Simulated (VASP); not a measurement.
# LiBr (P6_3mc) in VASP: further runs

One crystal, LiBr, is run at these levels: PBEsol; tasks: single point, relaxation of cell and atoms.

Everything below comes from runs of VASP 6.6.1. Logs are shortened: lines on timing, memory, paths and dates and some standing lists are left out, and cuts for length are marked.

**1. The crystal as given**

Symmetry: P6_3mc, No. 186, hexagonal system. Conventional cell: a = 4.133 Å, b = 4.133 Å, c = 6.621 Å, α = 90.00°, β = 90.00°, γ = 120.00°. Around Li (site symmetry 3m) lie 4 Br at 2.51 to 2.52 Å. Br (site symmetry 3m) has 4 Li at 2.51 to 2.52 Å as nearest neighbours.

The cell comes from a database or a generator and needn't be the stable form of this composition.

**2. Single point, PBEsol**

INCAR

```
ALGO = Normal
EDIFF = 1E-7
ENCUT = 520
GGA = PS
ISIF = 2
ISMEAR = 1
LASPH = True
LCHARG = True
LELF = True
LREAL = False
LVHAR = True
LWAVE = False
NBANDS = 18
NELM = 100
PREC = Accurate
SIGMA = 0.01
```

KPOINTS

```
k-points
0
Gamma
  5 5 3
```

POSCAR

```
LiBr
1.0
    4.1334274498      0.0000000000      0.0000000000
   -2.0667137249      3.5796531762      0.0000000000
    0.0000000000      0.0000000000      6.6205666520
Li Br
2 2
Direct
    0.6666666667      0.3333333333      0.8778545971
    0.3333333333      0.6666666667      0.3778545971
    0.6666666667      0.3333333333      0.4971434029
    0.3333333333      0.6666666667      0.9971434029
```

Potentials or basis: VASP PAW PBE potentials, release 64 (Li_sv, Br).

Launch:

```
> cat potpaw_PBE.64/Li_sv/POTCAR potpaw_PBE.64/Br/POTCAR > POTCAR
> mpirun -np 1 vasp_std > vasp.out
```

OUTCAR:

```text
EDIFF = 1E-7
   ENCUT = 520
   GGA = PS
   ISIF = 2
   ISMEAR = 1
   LASPH = True
   LREAL = False
   NELM = 100
   PREC = Accurate

 ion  position               nearest neighbor table
   1  0.667  0.333  0.878-   4 2.51   4 2.51   4 2.51   3 2.52
   2  0.333  0.667  0.378-   3 2.51   3 2.51   3 2.51   4 2.52
   3  0.667  0.333  0.497-   2 2.51   2 2.51   2 2.51   1 2.52
   4  0.333  0.667  0.997-   1 2.51   1 2.51   1 2.51   2 2.52

  LATTYP: Found a hexagonal cell.
 ALAT       =     4.1334274498
 C/A-ratio  =     1.6017135253

  Lattice vectors:

 A1 = (   4.1334274498,   0.0000000000,   0.0000000000)
 A2 = (  -2.0667137249,   3.5796531762,   0.0000000000)
 A3 = (   0.0000000000,   0.0000000000,   6.6205666520)

Analysis of symmetry for initial positions (statically):
=====================================================================
 Subroutine PRICEL returns:
 Original cell was already a primitive cell.

 Routine SETGRP: Setting up the symmetry group for a
 hexagonal supercell.

 Subroutine GETGRP returns: Found 12 space group operations
 (whereof  6 operations were pure point group operations)
 out of a pool of 24 trial point group operations.

The static configuration has the point symmetry C_3v.
 The point group associated with its full space group is C_6v.

Analysis of symmetry for dynamics (positions and initial velocities):
=====================================================================
 Subroutine PRICEL returns:
 Original cell was already a primitive cell.

 Routine SETGRP: Setting up the symmetry group for a
 hexagonal supercell.

 Subroutine GETGRP returns: Found 12 space group operations
 (whereof  6 operations were pure point group operations)
 out of a pool of 24 trial point group operations.

The dynamic configuration has the point symmetry C_3v.
 The point group associated with its full space group is C_6v.

 Subroutine INISYM returns: Found 12 space group operations
 (whereof  6 operations are pure point group operations),
 and found     1 'primitive' translations

----------------------------------------------------------------------------------------

                                     Primitive cell

  volume of cell :      97.9595

  direct lattice vectors                    reciprocal lattice vectors
     4.133427450  0.000000000  0.000000000     0.241929975  0.139678336  0.000000000
    -2.066713725  3.579653176  0.000000000     0.000000000  0.279356672  0.000000000
     0.000000000  0.000000000  6.620566652     0.000000000  0.000000000  0.151044473

  length of vectors
     4.133427450  4.133427450  6.620566652     0.279356672  0.279356672  0.151044473

  position of ions in fractional coordinates (direct lattice)
     0.666666667  0.333333333  0.877854597
     0.333333333  0.666666667  0.377854597
     0.666666667  0.333333333  0.497143403
     0.333333333  0.666666667  0.997143403

  ion indices of the primitive-cell ions
   primitive index   ion index
                 1           1
                 2           2
                 3           3
                 4           4

----------------------------------------------------------------------------------------

 KPOINTS: k-points

Automatic generation of k-mesh.
 Grid dimensions read from file:
 generate k-points for:    5    5    3

 Generating k-lattice:

  Cartesian coordinates                     Fractional coordinates (reciprocal lattice)
     0.048385995  0.027935667  0.000000000     0.200000000  0.000000000  0.000000000
     0.000000000  0.055871334  0.000000000     0.000000000  0.200000000  0.000000000
     0.000000000  0.000000000  0.050348158     0.000000000  0.000000000  0.333333333

  Length of vectors
     0.055871334  0.055871334  0.050348158

  Shift w.r.t. Gamma in fractional coordinates (k-lattice)
     0.000000000  0.000000000  0.000000000

 Subroutine IBZKPT returns following result:
 ===========================================

 Found     10 irreducible k-points:

 Following reciprocal coordinates:
            Coordinates               Weight
  0.000000  0.000000  0.000000      1.000000
  0.200000 -0.000000  0.000000      6.000000
  0.400000  0.000000  0.000000      6.000000
  0.200000  0.200000  0.000000      6.000000
  0.400000  0.200000  0.000000      6.000000
  0.000000  0.000000  0.333333      2.000000
  0.200000 -0.000000  0.333333     12.000000
  0.400000  0.000000  0.333333     12.000000
  0.200000  0.200000  0.333333     12.000000
  0.400000  0.200000  0.333333     12.000000
   k-points           NKPTS =     10   k-points in BZ     NKDIM =     10   number of bands    NBANDS=     18
   number of dos      NEDOS =    301   number of ions     NIONS =      4
   total plane-waves  NPLWV =  51200
   dimension x,y,z NGX =    32 NGY =   32 NGZ =   50
   dimension x,y,z NGXF=    64 NGYF=   64 NGZF=  100
   ions per type =               2   2
   NGX,Y,Z   is equivalent  to a cutoff of  12.87, 12.87, 12.56 a.u.
   NGXF,Y,Z  is equivalent  to a cutoff of  25.74, 25.74, 25.11 a.u.
 SYSTEM =  unknown system
   PREC   = accura    normal or accurate (medium, high low for compatibility)
   ISTART =      0    job   : 0-new  1-cont  2-samecut
   ICHARG =      2    charge: 1-file 2-atom 10-const
   ISPIN  =      1    spin polarized calculation?
   LNONCOLLINEAR =      F non collinear calculations
   LSORBIT =      F    spin-orbit coupling
   LASPH  =      T    aspherical Exc in radial PAW
   ENCUT  =  520.0 eV  38.22 Ry    6.18 a.u.   7.69  7.69 12.31*2*pi/ulx,y,z
   NELM   =    100;   NELMIN=  2; NELMDL= -5     # of ELM steps
   EDIFF  = 0.1E-06   stopping-criterion for ELM
   LREAL  =      F    real-space projection
   EDIFFG = 0.1E-05   stopping-criterion for IOM
   NSW    =      0    number of steps for IOM
   IBRION =     -1    ionic relax: 0-MD 1-quasi-New 2-CG
   NFREE  =      0    steps in history (QN), initial steepest desc. (CG)
   ISIF   =      2    stress and relaxation
   ISYM   =      2    0-nonsym 1-usesym 2-fastsym
   POTIM  = 0.5000    time-step for ionic-motion
   TEBEG  =    0.0;   TEEND  =   0.0 temperature during run
   PSTRESS=    0.0 pullay stress
   NELECT =      20.0000    total number of electrons
   NUPDOWN=      -1.0000    fix difference up-down
   EMIN   =  10.00;   EMAX   =-10.00  energy-range for DOS
   EFERMI =   0.00;   METHOD = LEGACY
   ISMEAR =     1;   SIGMA  =   0.01  broadening in eV -4-tet -1-fermi 0-gaus
   EFERMI_NEDOS =   21; number of points for ismear=-14 and -15
   IALGO  =     38    algorithm
   IMIX   =      4    mixing-type and parameters
     AMIX     =   0.40;   BMIX     =  1.00
     AMIX_MAG =   1.60;   BMIX_MAG =  1.00
  volume/ion in A,a.u.               =      24.49       165.27
  Fermi-wavevector in a.u.,A,eV,Ry     =   0.963983  1.821664 12.643392  0.929263
  Thomas-Fermi vector in A             =   2.093575
   LORBIT       =      0    0 simple, 1 ext, 2 COOP (PROOUT), +10 PAW based schemes
   GGA     = PS    functional components
   LHFCALC =     F    Hartree Fock is set to
   AEXX    =    0.0000 exact exchange contribution
   IVDW    =     0    specifies the selected vdW correction
   LEPSILON=     F    determine dielectric tensor
   LRPA    =     F    only Hartree local field effects (RPA)
 non-spin polarized calculation
 Methfessel and Paxton  Order N= 1 SIGMA  =   0.01
  energy-cutoff  :      520.00
  volume of cell :       97.96
 maximum number of plane-waves:      2648
 NGX is ok and might be reduce to    32
   NGX = 15   NGY = 15   NGZ = 25

 number of electron      20.0000005 magnetization

 Free energy of the ion-electron system (eV)
  ---------------------------------------------------
  ext. energy  EPLUGINS =         0.00000000
  ---------------------------------------------------
  free energy    TOTEN  =       -13.81220212 eV

  energy without entropy =      -13.81220985  energy(sigma->0) =      -13.81220469

 E-fermi :  -1.1399     XC(G=0):  -7.7317

 val. band max:       -1.1482817225   @ k =   0.0000   0.0000   0.0000
 cond. band min:       3.6836194716   @ k =   0.0000   0.0000   0.0000
 fundamental gap:      4.8319011941
 Fermi energy:        -1.1398629004

 k-point     1 :       0.0000    0.0000    0.0000
  band No.  band energies     occupation
      1     -44.1709      2.00000
      2     -44.1700      2.00000
      3     -14.1139      2.00000
      4     -13.8287      2.00000
      5      -3.4211      2.00000
      6      -1.5995      2.00000
[... 10 lines left out ...]
     17       8.3557      0.00000
     18       9.0264      0.00000

 k-point     2 :       0.2000   -0.0000    0.0000
  band No.  band energies     occupation
      1     -44.1706      2.00000
      2     -44.1699      2.00000
      3     -14.0376      2.00000
      4     -13.7978      2.00000
      5      -3.2075      2.00000
      6      -2.2096      2.00000
[... 10 lines left out ...]
     17       8.5100      0.00000
     18       9.1340      0.00000

 k-point     3 :       0.4000    0.0000    0.0000
  band No.  band energies     occupation
      1     -44.1702      2.00000
      2     -44.1698      2.00000
      3     -13.8903      2.00000
      4     -13.7651      2.00000
      5      -3.1214      2.00000
      6      -2.6430      2.00000
[... 10 lines left out ...]
     17       9.4698      0.00000
     18      10.1539      0.00000

 k-point     4 :       0.2000    0.2000    0.0000
  band No.  band energies     occupation
      1     -44.1703      2.00000
      2     -44.1698      2.00000
      3     -13.9235      2.00000
      4     -13.7670      2.00000
      5      -2.8626      2.00000
      6      -2.7636      2.00000
[... 81 lines left out ...]
      4     -13.7972      2.00000
      5      -3.1854      2.00000
      6      -2.9487      2.00000
[... 10 lines left out ...]
     17       9.7094      0.00000
     18       9.9356      0.00000

 k-point     9 :       0.2000    0.2000    0.3333
  band No.  band energies     occupation
      1     -44.1702      2.00000
      2     -44.1699      2.00000
      3     -13.8856      2.00000
      4     -13.8073      2.00000
      5      -2.9400      2.00000
      6      -2.8093      2.00000
[... 10 lines left out ...]
     17       8.9869      0.00000
     18       9.4283      0.00000

 k-point    10 :       0.4000    0.2000    0.3333
  band No.  band energies     occupation
      1     -44.1700      2.00000
      2     -44.1698      2.00000
      3     -13.8135      2.00000
      4     -13.7851      2.00000
      5      -3.1274      2.00000
      6      -2.9173      2.00000
[... 10 lines left out ...]
     17       9.7218      0.00000
     18      10.2068      0.00000

------------------------ aborting loop because EDIFF is reached ----------------------------------------

  FORCE on cell =-STRESS in cart. coord.  units (eV):
  Direction    XX          YY          ZZ          XY          YZ          ZX
  --------------------------------------------------------------------------------------
  -------------------------------------------------------------------------------------
  Total        0.0134435      0.0134435     -0.0069847     -0.0000000      0.0000000      0.0000000
  in kB        0.2198759      0.2198759     -0.1142380     -0.0000000      0.0000000      0.0000000
  external PRESSURE =       0.1085046 kB  Pullay stress =       0.0000000 kB

 VOLUME and BASIS-vectors are now :
 -----------------------------------------------------------------------------
  energy-cutoff  :      520.00
  volume of cell :       97.96
      direct lattice vectors                 reciprocal lattice vectors
     4.133427450  0.000000000  0.000000000     0.241929975  0.139678336  0.000000000
    -2.066713725  3.579653176  0.000000000     0.000000000  0.279356672  0.000000000
     0.000000000  0.000000000  6.620566652     0.000000000  0.000000000  0.151044473

 POSITION                                       TOTAL-FORCE (eV/Angst)
 -----------------------------------------------------------------------------------
      2.06671      1.19322      5.81189         0.000000      0.000000     -0.000317
     -0.00000      2.38644      2.50161        -0.000000     -0.000000     -0.000317
      2.06671      1.19322      3.29137         0.000000      0.000000      0.000317
     -0.00000      2.38644      6.60165        -0.000000     -0.000000      0.000317
 -----------------------------------------------------------------------------------
    total drift:                               -0.000000     -0.000001     -0.001055

  FREE ENERGIE OF THE ION-ELECTRON SYSTEM (eV)
  ---------------------------------------------------
  free  energy   TOTEN  =       -13.8122021176 eV

  energy  without entropy=      -13.8122098482  energy(sigma->0) =      -13.81220469
```

Run time: 14 s. Hardware: 1 thread of AMD EPYC 9R45 (Zen 5), shared host; peak memory 0.18 GiB.

Results:

| Quantity | Value |
| --- | --- |
| Free energy | -13.8122 eV |
| Band gap on the k mesh | 4.83 eV, direct |

Levels at points of the mesh, in eV from the valence-band top:
| k point | band 8 | band 9 | band 10 | band 11 | band 12 | band 13 |
| --- | --- | --- | --- | --- | --- | --- |
| (0.00, 0.00, 0.00) | -0.08 | -0.08 | 0.00 | 4.83 | 6.82 | 8.53 |

Caveat: the cutoff is under 1.25 times the usual one of these potentials, so pressure, stress and relaxed cells hold a basis-set (Pulay) error; the PAW data sets were made with another functional, which shifts forces and pressure a little. A hybrid or GW would open this gap; PBEsol tends to underestimate it.

**3. Relaxation of cell and atoms, PBEsol**

This run uses another cell than the first one, of 24.84 Å³/atom, 1.014 times its volume.

INCAR

```
PREC     = Accurate       # precision mode
ENCUT    = 600            # plane-wave cutoff, eV
EDIFF    = 1E-6           # SCF threshold, eV
ISMEAR   = 1              # smearing method
SIGMA    = 0.01           # smearing width, eV
LREAL    = F              # projectors in reciprocal space
LASPH    = T              # aspherical terms in the spheres
NELM     = 100            # most SCF steps
ALGO     = Fast           # electronic algorithm
ISIF     = 3              # what is computed and relaxed
LWAVE    = F              # write WAVECAR
LCHARG   = F              # write CHGCAR
GGA      = PS             # functional
IBRION   = 2              # ionic algorithm
NSW      = 80             # ionic steps
EDIFFG   = -0.02          # ionic threshold
```

KPOINTS

```
regular mesh
0
Gamma
  5 5 3
```

POSCAR

```
LiBr
1.0
    4.1398709800      0.0000000000      0.0000000000
   -2.0699354900      3.5852334400      0.0000000000
    0.0000000000      0.0000000000      6.6932914900
Li Br
2 2
Direct
    0.6666666667      0.3333333333      0.8768752400
    0.3333333333      0.6666666667      0.3768752400
    0.6666666667      0.3333333333      0.4981227600
    0.3333333333      0.6666666667      0.9981227600
```

Potentials or basis: VASP PAW PBE potentials, release 64 (Li_sv, Br).

Launch:

```
> cat potpaw_PBE.64/Li_sv/POTCAR potpaw_PBE.64/Br/POTCAR > POTCAR
> mpirun -np 1 vasp_std > vasp.out
```

Run time: 44 s. Hardware: 1 thread of AMD EPYC 9R45 (Zen 5), shared host; peak memory 0.21 GiB.

The run converged. Its results:

```yaml
Free_energy: -13.8134 eV
Relaxed_volume: 24.53 Å³/atom
Relaxed_cell: a = 4.126 Å, b = 4.126 Å, c = 6.655 Å, α = 90.00°, β = 90.00°, γ = 120.00°
Space_group_after_relaxing_to_0.05_Å: P6_3mc (No. 186)
Energy_gained_by_relaxing: 0.4 meV/atom
Ionic_steps: 3
Pressure_after_relaxing: 0.0 GPa
Largest_force_after_relaxing: 0.005 eV/Å
Band_gap_on_the_k_mesh: 4.85 eV, direct
```

Forces in eV/Å, atoms in the order of the input:
```
Li   0.000  0.000  0.005
Li   0.000  0.000  0.005
Br   0.000  0.000 -0.005
Br   0.000  0.000 -0.005
```

Stress tensor (GPa, compression positive):
```
 0.00  0.00  0.00
 0.00  0.00  0.00
 0.00  0.00 -0.09
```

The path:
```
step  energy change (eV)  largest force (eV/Å)  pressure (GPa)  volume (Å³)
   1              0.0000                0.0022           -0.32        99.34
   2             -0.0011                0.0018           -0.13        98.63
   3             -0.0014                0.0047           -0.03        98.11
```

Final structure:
```xyz
4
Lattice="4.1258 0.0000 0.0000 -2.0629 3.5730 0.0000 0.0000 0.0000 6.6554" Properties=species:S:1:pos:R:3 pbc="T T T"
Li    2.0629    1.1910    5.8358
Li    0.0000    2.3820    2.5081
Br    2.0629    1.1910    3.3154
Br    0.0000    2.3820    6.6431
```

Levels at points of the mesh, in eV from the valence-band top:
```
           k point  band 7  band 8  band 9  band 10  band 11  band 12  band 13  band 14
(0.00, 0.00, 0.00)   -0.41   -0.05   -0.05     0.00     4.85     6.84     8.59     8.59
```

Caveat: the cutoff is under 1.25 times the usual one of these potentials, so pressure, stress and relaxed cells hold a basis-set (Pulay) error; the PAW data sets were made with another functional, which shifts forces and pressure a little.
